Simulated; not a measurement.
Computed with DFT PBE, scalar-relativistic, plane waves, PAW. All cells share a 420 eV cutoff and Γ-centred k meshes spaced at most about 0.3 Å⁻¹ (about 0.25 or finer for metals, 2π included). No spin polarisation.

These are static total energies at zero pressure.

Question: Which of these relaxed structures of RhPb is the lowest in energy?
A.

```xyz
2
Lattice="3.4102 0.0000 0.0000 -1.7051 2.9533 0.0000 0.0000 0.0000 4.0187" Properties=species:S:1:pos:R:3 pbc="T T T"
Rh    0.0000    0.0000    0.0000
Pb    0.0000    1.9689    2.0094
```

B.

```xyz
4
Lattice="0.0000 3.4313 3.4313 3.4313 0.0000 3.4313 3.4313 3.4313 0.0000" Properties=species:S:1:pos:R:3 pbc="T T T"
Rh    3.4313    3.4313    3.4313
Rh    5.1470    5.1470    5.1470
Pb    0.0000    0.0000    0.0000
Pb    1.7157    1.7157    1.7157
```

Answer: A. The other, B, lies 228 meV/atom higher. Forms: A tungsten carbide type, P-6m2; B NaTl (B32) type, Fd-3m. Counting all near atoms (those within 1.25 times the shortest distance at each site; a plus sign parts nearer from farther groups): A has Rh 6+6, Pb 6+6; B has Rh 8+6, Pb 8+6. Both come from invented guesses. The lowest form computed isn't among them: it has the CoSn type, space group P6/mmm (No. 191), 21.6 Å³/atom, is reached from a cell as deposited in COD and lies 199 meV/atom below the best shown. Even the lowest of the cells shown lies +0.13 eV/atom against the elements.

These runs have no spin–orbit coupling, which can matter for Pb. Cells relaxed within their symmetry can be saddle points. Some candidate types were left out of the draw beforehand, so a known form may be missing.
